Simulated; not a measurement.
TiNb under changes of volume

One of the cells (17.673 Å³/atom); the others are scaled copies at fixed shape and fractional positions:

```
CELL_PARAMETERS angstrom
1.64100 -2.31805 0.00000
1.64100 2.31805 0.00000
0.00000 0.00000 4.64595
ATOMIC_POSITIONS crystal
Nb 0.00000 0.00000 0.00000
Ti 0.50000 0.50000 0.50000
```

The cell comes from a database or a generator and needn't be the stable form of this composition.

* Program: an electronic-structure code
* Functional: LDA
* Potentials or basis: built-in PAW
* Cutoff: 420 eV (not typed: the program's choice for these potentials)
* k mesh: 10 × 10 × 6
* Occupations: fermi-dirac, width 0.05 eV
* Spin: no spin polarisation

| volume (Å³/atom) | energy over the lowest point (meV/atom) | pressure (GPa) |
| --- | --- | --- |
| 16.612 | 0.00 | -1.8 |
| 16.966 | 7.72 | -4.8 |
| 17.319 | 21.66 | -7.5 |
| 17.673 | 41.26 | -10.0 |
| 18.026 | 66.01 | -12.2 |
| 18.380 | ? | ? |
| 18.733 | 129.13 | -16.1 |

Q: What does the run at 18.380 Å³/atom give?

A: Energy over the lowest point 95.44 meV/atom; pressure -14.2 GPa.

Worked out: A Birch-Murnaghan fit of order 3 (a polynomial in V^(-2/3)) to the other rows has its minimum at 16.39 Å³/atom, just outside them, with B0 = V·E''(V) = 153 GPa and B' = 3.4 at fixed shape and positions, which overstates the stiffness. It gives 95.48 meV/atom at 18.380 Å³/atom, against the run's 95.44, and -dE/dV = -14.3 GPa, against -14.2.

Energies are extrapolated to zero smearing.

Caveats: the PAW data sets come from PBE, with cores solved anew for the run's functional, which leaves a small shift of forces and pressure.

Time and hardware: 7 timed runs behind this (LDA single point; inputs of 2 atoms) took 1.4 to 2.4 s of wall time each (median 1.9 s), on 2 threads of Intel Xeon Platinum 8375C (Ice Lake). Launch command: `dft run input.yaml --threads 2 --pin off --max-ram 5632MiB --backend cpu --events-out ev --progress --plain --runs-dir out`. The hosts were shared, and the program was a development build.
